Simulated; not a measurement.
## A series in space group Pm-3m

All 4 crystals share space group Pm-3m (No. 221) and the same kinds of sites, 2 atoms in the primitive cell. They are database entries and needn't be the stable phases. The set is a selection: crystals with unstable modes on a coarse mesh or in a metal were left out. Cells are relaxed by PAW under the functional.

Quantity: harmonic phonons by finite displacements (negative means unstable), on a 2×2×2 q mesh. Level: PBEsol, all-electron LAPW, scalar-relativistic.

```csv
crystal,cell (conventional),k mesh,smearing (eV)
CaIn,a = 3.797 Å,10×10×10,0.05
InPd,a = 3.248 Å,12×12×12,0.10
LiAg,a = 3.107 Å,12×12×12,0.08
LiPb,a = 3.516 Å,12×12×12,0.10
```

Problem. Rank them by lowest at M, lowest first.
A. LiPb
B. InPd
C. LiAg
D. CaIn

Solution. A (27.0 cm⁻¹), D (30.9 cm⁻¹), C (41.8 cm⁻¹), B (48.4 cm⁻¹).

All values:

| crystal | highest mode (cm⁻¹) | lowest at X (cm⁻¹) | lowest at M (cm⁻¹) | lowest at R (cm⁻¹) | highest at Γ (cm⁻¹) |
| --- | --- | --- | --- | --- | --- |
| CaIn | 193 | 71.2 | 30.9 | 71.4 | 157 |
| InPd | 174 | 83.5 | 48.4 | 95.0 | 144 |
| LiAg | 390 | 90.3 | 41.8 | 88.5 | 340 |
| LiPb | 272 | 49.3 | 27.0 | 25.2 | 256 |

Known limits: responses of metals move with mesh and smearing; no spin-orbit coupling on heavy atoms (LiPb).

Time and hardware: 4 of the runs behind this (PBEsol phonon) took 10 to 27 min of wall time each, on one thread of various Arm Neoverse and Intel Xeon processors. Launch command: `dft run input.yaml --threads 1 --pin off --max-ram 3072MiB --backend cpu --events-out ev --progress --plain --runs-dir out`. The hosts were shared with other jobs. The program was a development build.
